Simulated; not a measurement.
ZnPt: the effect of target pressure

ZnPt:

```
Pt Zn
1.0
     2.86400    0.00000    0.00000
     0.00000    2.86400    0.00000
     0.00000    0.00000    3.51000
Pt Zn
1 1
Direct
  0.00000 0.00000 0.00000
  0.50000 0.50000 0.50000
```

Alike in all runs:

```yaml
Program: an electronic-structure code
Task: relaxation of cell and atoms
Functional: PBEsol
Potentials_or_basis: built-in PAW
Cutoff: "420 eV (not typed: the program's choice for these potentials)"
k_mesh: 9 × 9 × 8
Occupations: fermi-dirac, width 0.05 eV
Spin: no spin polarisation
```

Each run relaxes the cell or the atoms first.

```csv
target pressure,target pressure,relaxed volume (Å³/atom)
10 GPa,10 GPa,13.35
20 GPa,20 GPa,12.88
30 GPa,30 GPa,?
```

Question: What does the run with target pressure 30 GPa give?

Answer: Relaxed volume 12.48 Å³/atom.

Caveats: the plane-wave basis is chosen anew once the cell has moved, so the energies of steps on either side of that aren't comparable; the PAW data sets come from PBE, with cores solved anew for the run's functional, which leaves a small shift of forces and pressure.

Cost: 3 timed runs behind this (PBEsol cell relaxation; inputs of 2 atoms) took 6.2 to 8.6 s of wall time each, on 2 threads of Arm Neoverse V2. Launch command: `dft run input.yaml --threads 2 --pin off --max-ram 5632MiB --backend cpu --events-out ev --progress --plain --runs-dir out`. The hosts were shared, and the program was a development build.
